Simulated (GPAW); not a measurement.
# Sr3SbN in GPAW: convergence with plane-wave cutoff (eV)

Crystal: Sr3SbN.

```
Sb Sr N
1.0
     5.19497    0.00000    0.00000
     0.00000    5.19497    0.00000
     0.00000    0.00000    5.19497
Sb Sr N
1 3 1
Direct
  0.00000 0.00000 0.00000
  0.50000 0.00000 0.50000
  0.50000 0.50000 0.00000
  0.00000 0.50000 0.50000
  0.50000 0.50000 0.50000
```

The cell comes from a database or a generator and needn't be the stable form of this composition.

```yaml
Program: GPAW 26.7.0
Task: convergence study
Functional: RPBE
Potentials_or_basis: the program's PAW data sets (release 1.2.1) made for this functional
Cutoff: 300 eV
Basis: pw
k_mesh: 4 × 4 × 4
Occupations: fermi-dirac, width 0.05 eV
Spin: no spin polarisation
```

These are the settings of the first run; the series varies plane-wave cutoff (eV), with any setting tied to it.

Hardware: 1 thread of Intel(R) Xeon(R) Platinum 8488C (Sapphire Rapids), on a shared host.

```csv
plane-wave cutoff (eV),"energy less the tightest run, at zero smearing (meV/atom)",pressure (GPa),gap on the mesh (eV),SCF cycles,CPU time (s),peak memory (GiB)
300,1122.63,-9.70,0.296,11,12,0.16
350,672.12,-6.98,0.349,11,15,0.17
400,384.11,-4.25,0.330,11,16,0.18
500,117.06,-0.44,0.349,11,24,0.2
600,32.46,1.29,0.352,11,27,0.22
700,8.49,1.93,0.352,11,27,0.25
800,2.23,2.14,0.353,11,45,0.28
1000,0.29,2.23,0.353,11,56,0.35
1200,0.00,2.23,0.353,11,71,0.41
```

Against the tightest run, the energy stays within 1 meV/atom from 1000 on; the pressure stays within 0.1 GPa from 800 on; the gap on the mesh stays within 0.01 eV from 500 on. The tightest run that finished is the yardstick and may itself not be fully converged.

Caveat, for the tightest run too: spin-orbit coupling is left out, which moves the levels of the heavy elements.
